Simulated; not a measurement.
HfS2: elastic constants with PBE

**The experiment to reproduce.**

“Stress-Tuned Optical Transitions in Layered 1T-MX2 (M=Hf, Zr, Sn; X=S, Se) Crystals”, 2022, pmc:9565717 quotes, for a bulk crystal of HfS2: band gap 1.96 eV (indirect).

Crystal: HfS2.

```xyz
3
Lattice="3.6397 0.0000 0.0000 -1.8198 3.1520 0.0000 0.0000 0.0000 6.0556" Properties=species:S:1:pos:R:3 pbc="T T T"
Hf    0.0000    0.0000    0.0000
S     0.0000    2.1014    1.4294
S     1.8198    1.0507    4.6262
```

The cell is a database's computed one.

```yaml
Program: an electronic-structure code
Task: elastic constants
Functional: PBE
Potentials_or_basis: built-in PAW
Cutoff: "420 eV (not typed: the program's choice for these potentials)"
k_mesh: 6 × 6 × 4
Occupations: fixed
Spin: no spin polarisation
Atoms_under_strain: relaxed
```

- Pressure: 1.0 GPa
- Band gap on the k mesh: 1.16 eV, indirect (least direct gap 1.96 eV)
- Voigt bulk modulus: 41 GPa

Stress tensor (GPa, compression positive):
```
0.90 0.00 0.00
0.00 0.90 0.00
0.00 0.00 1.08
```

Levels at points of the mesh, in eV from the valence-band top:
```csv
k point,band 16,band 17,band 18,band 19,band 20,band 21,band 22,band 23
"(0.00, 0.00, 0.00)",-2.67,-0.03,0.00,0.00,2.05,2.05,2.66,5.48
"(0.00, 0.00, -0.50)",-2.64,-1.60,-0.10,-0.10,2.01,2.01,2.93,5.82
"(0.00, -0.50, 0.00)",-2.39,-2.38,-1.75,-1.19,1.30,4.08,4.12,6.30
"(0.00, -0.50, -0.50)",-2.50,-2.27,-1.01,-0.88,1.16,4.07,4.15,5.83
```

Elastic tensor in Voigt notation (GPa, in the Cartesian axes of the cell as first typed):
```
136  26   5  -1   0   0
 26 136   5   1   0   0
  5   5  21   0   0   0
 -1   1   0   5   0   0
  0   0   0   0   5  -1
  0   0   0   0  -1  55
```

Wall time 2.8 min on 2 threads of Intel(R) Xeon(R) Processor @ 2.50GHz (Skylake/Cascade Lake), on a shared host, peak memory 0.43 GiB.

Against the measured gap of HfS2, 1.96 eV (indirect; quoted in “Stress-Tuned Optical Transitions in Layered 1T-MX2 (M=Hf, Zr, Sn; X=S, Se) Crystals”, 2022, pmc:9565717), the calculated 1.16 eV is off by -0.80 eV. Spin-orbit coupling on Hf is left out. The value is that of PBE on a finite k mesh, which can miss the band edges, without temperature or zero-point motion. Semilocal functionals fall short of measured gaps as a rule. The cell is a database's relaxed one, not the measured one, which moves gaps too.

Caveat: spin-orbit coupling is left out, which moves the levels of the heavy elements; this functional lacks dispersion, which binds the layers, so the pressure and a relaxed spacing across them are unreliable.
